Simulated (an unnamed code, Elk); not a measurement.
**YbAs: Kohn–Sham core eigenvalues**

```
Yb As
1.0
     0.00000    2.84900    2.84900
     2.84900    0.00000    2.84900
     2.84900    2.84900    0.00000
Yb As
1 1
Cartesian
  0.0000 0.0000 0.0000
  2.8490 2.8490 2.8490
```

Atom numbers follow the list: Yb1, As2.

The cell is COD entry 9008770, as deposited and not checked against the literature; nothing was relaxed.

Semilocal functionals without a Hubbard term describe localised f shells poorly; where the shell is localised, the real material differs.

These are results of DFT, PBE, all-electron APW+lo, Dirac cores, scalar-relativistic bands (Elk 11.2.3 with local patches), not measurements.

Numerical set-up: a Γ-centred 10×10×10 k mesh, Fermi–Dirac smearing of 0.0272 eV, R·Kmax = 8 on the mean sphere radius, lmax = 10, no spin polarisation; the unnamed code's LAPW agrees with Elk's plain run of this crystal in finding no gap (where the two part, Elk's levels and gaps are left out).

Levels are Kohn–Sham eigenvalues in eV below the Fermi level. Cores are solved by the Dirac equation on point nuclei, without Breit or QED terms; the bands are scalar-relativistic. These are initial-state values: measured binding energies are usually larger (except deep s levels of the heaviest atoms), while splittings and shifts carry over better.

Yb1 (sphere radius 2.67 bohr, 68.17 e inside): 1s 61167.0, 2s 10355.2, 2p1/2 9875.7, 2p3/2 8828.6, 3s 2332.7, 3p1/2 2121.4, 3p3/2 1899.11, 3d3/2 1539.98, 3d5/2 1491.43, 4s 457.30, 4p1/2 371.81, 4p3/2 321.44, 4d3/2 180.95, 4d5/2 171.76
As2 (sphere radius 2.29 bohr, 31.30 e inside): 1s 11709.2, 2s 1479.54, 2p1/2 1321.12, 2p3/2 1284.56, 3s 183.67, 3p1/2 130.46, 3p3/2 125.43

Problem. What are the spin–orbit splittings of the core shells of As2?

Solution. 2p 36.6 eV, 3p 5.0 eV.

Shifts from these values (positive: deeper below the Fermi level) under changes of the run:

```
                 change  Yb1 1s (eV)  Yb1 4d5/2 (eV)  As2 1s (eV)  As2 3p3/2 (eV)
  volume scaled by 1.06        -0.01           -0.04         0.00           -0.02
      functional PBEsol            ?           -0.18        -9.44           -0.20
volume scaled by 0.9405        +0.02           +0.04        +0.01           +0.03
        functional AM05       -50.39           -0.32       -19.16               ?
  volume scaled by 0.97        +0.01           +0.02         0.00           +0.02
  volume scaled by 1.03        -0.01           -0.02         0.00           -0.01
```

Problem. What belongs in the row "functional PBEsol", column "Yb1 1s (eV)"?

Solution. -23.66.

Problem. Give the missing entry: row "functional AM05", column "As2 3p3/2 (eV)".

Solution. -0.27.

Wall-clock times with 2 atoms in the input: unnamed code, 20 s, on one thread of Arm Neoverse processors (where recorded). The times give a sense of scale. The unnamed code was a development build.
